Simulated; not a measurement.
Space group Pbca (No. 61). a = 5.099 Å, b = 10.093 Å, c = 5.270 Å, α = 90.00°, β = 90.00°, γ = 90.00°
```tsv
atom	site	symmetry	x	y	z
Zr	8c	1	0.7530	0.3844	0.9659
O	8c	1	0.6276	0.2896	0.6258
O	8c	1	0.9978	0.4778	0.2612
```

Equation of state of this ZrO2 structure (not necessarily the ground state), with shape and atoms relaxed at each volume where symmetry leaves them free. These are results of DFT r2SCAN, scalar-relativistic, plane waves, PAW, not measurements.

Plane waves to 500 eV, a k mesh through Γ of 6×4×4 on the computed 24-atom cell and Gaussian smearing (0.02 eV); no spin polarisation.

```csv
V (Å³/atom),E − E(largest V) (meV/atom),P (GPa),gap on mesh (eV)
9.945,62.19,32.06,4.40
10.284,3.47,23.40,4.58
10.623,-37.03,14.96,4.54
10.962,-60.27,7.11,4.44
11.301,-67.65,-0.01,4.30
11.640,-60.81,-6.31,4.16
11.979,-41.55,-11.73,4.05
12.431,0.00,-17.32,3.96
```

Fit a third-order Birch–Murnaghan equation to E(V).

V0 = 11.31 Å³/atom, B0 = 218 GPa, B0' = 2.7.

The gaps are read on the mesh, which can miss the band edges, so they can be too wide.

This form isn't the usual stable structure of the compound.

Cost: 8 runs of about 87 core-minutes in all, on Intel Xeon 6975P-C (Granite Rapids) (shared hosts).